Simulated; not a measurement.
GaAs: the change of energy above lowest point and pressure with volume scale

Results calculated with an electronic-structure code, not measured. Free energy against uniform scaling of the volume at fixed shape and fractions; periodic cell, basis, potentials, k mesh and filling as listed.

The cell before it is scaled or strained (space group Pmm2, No. 25):
```
CELL_PARAMETERS angstrom
2.67510 0.00000 0.00000
0.00000 5.26950 0.00000
0.00000 0.00000 2.82210
ATOMIC_POSITIONS crystal
Ga 0.00000 0.50000 0.64939
As 0.00000 0.00000 0.00061
```

Settings of every row: functional PBEsol; dispersion none; potentials PAW; wave cutoff 435.38 eV; density cutoff 1741.5 eV; k mesh 8x4x8; k shift 0x0x0; occupations gaussian; smearing width 0.1 eV; spin none.

Limits: coarse k mesh, up to 40 meV an atom off; minimum outside the range; the cell comes from a prototype or a list of computed structures and needn't be the stable phase.

| row | volume scale | V (Å³/atom) | energy above lowest point (meV/atom) | pressure (GPa) |
| --- | --- | --- | --- | --- |
| 1 | 0.94 | 18.697 | 0 | -0.25 |
| 2 | 0.96 | 19.095 | 2.4 | -1.68 |
| 3 | 0.98 | 19.493 | 8.2 | -2.93 |
| 4 | 1 | 19.891 | 16.9 | -4.03 |
| 5 | 1.02 | 20.289 | 28.1 | -5.01 |
| 6 | 1.04 | 20.686 | 41.7 | -5.88 |
| 7 | 1.06 | 21.084 | ? | ? |

Question: what energy above lowest point and pressure should row 7 give?

Worked fit of energy above lowest point. Take u = (V_r/V)^(2/3) − 1 with V_r = 19.692 Å³ an atom, which is twice the finite (Eulerian) strain; such expansions in the strain, on which the Birch-Murnaghan equation of state is built, carry the rest volume and the bulk modulus. The shown rows have u = 0.03517, 0.02074, 0.00679, -0.00668, -0.01971, -0.0323. Least squares give energy above lowest point = 12.18 − 642.8 × u + 8406 × u² meV/atom; a straight line predicts inner rows, each left out in turn, worse (root mean square 3.7 against 0.062 meV/atom). The rows lie off it by 0.0, -0.1, 0.0, 0.1, 0.0, 0.0. The withheld row has u = -0.04451, so the fit gives 12.18 − 642.8 × (-0.04451) + 8406 × (-0.04451)² = 57.4 meV/atom.

The calculation gave 57.2 meV/atom. The fit lies 0.2 meV/atom (0.35 % of the column's range) above it; its largest miss of a shown row is 0.1 meV/atom. This row lies beyond the range of the fit.

Worked fit of pressure. Take u = (V_r/V)^(2/3) − 1 with V_r = 19.692 Å³ an atom, which is twice the finite (Eulerian) strain; such expansions in the strain, on which the Birch-Murnaghan equation of state is built, carry the rest volume and the bulk modulus. The shown rows have u = 0.03517, 0.02074, 0.00679, -0.00668, -0.01971, -0.0323. Least squares give pressure = −3.498 + 81.67 × u + 272.7 × u² + 871 × u³ GPa; a parabola predicts inner rows, each left out in turn, worse (root mean square 0.011 against 0.0028 GPa). All shown rows lie on it to the printed digit. The withheld row has u = -0.04451, so the fit gives −3.498 + 81.67 × (-0.04451) + 272.7 × (-0.04451)² + 871 × (-0.04451)³ = -6.67 GPa.

The calculation gave -6.66 GPa. The fit lies 0.01 GPa (0.16 % of the column's range) below it, one unit of the last digit. This row lies beyond the range of the fit.

Timing: 7 timed runs behind this (inputs of 2 atoms) needed 4.6 to 4.9 s of wall time each (median 4.9 s), on one thread of Arm Neoverse V1. The hosts were shared, so the times are rough. The program was a development build.
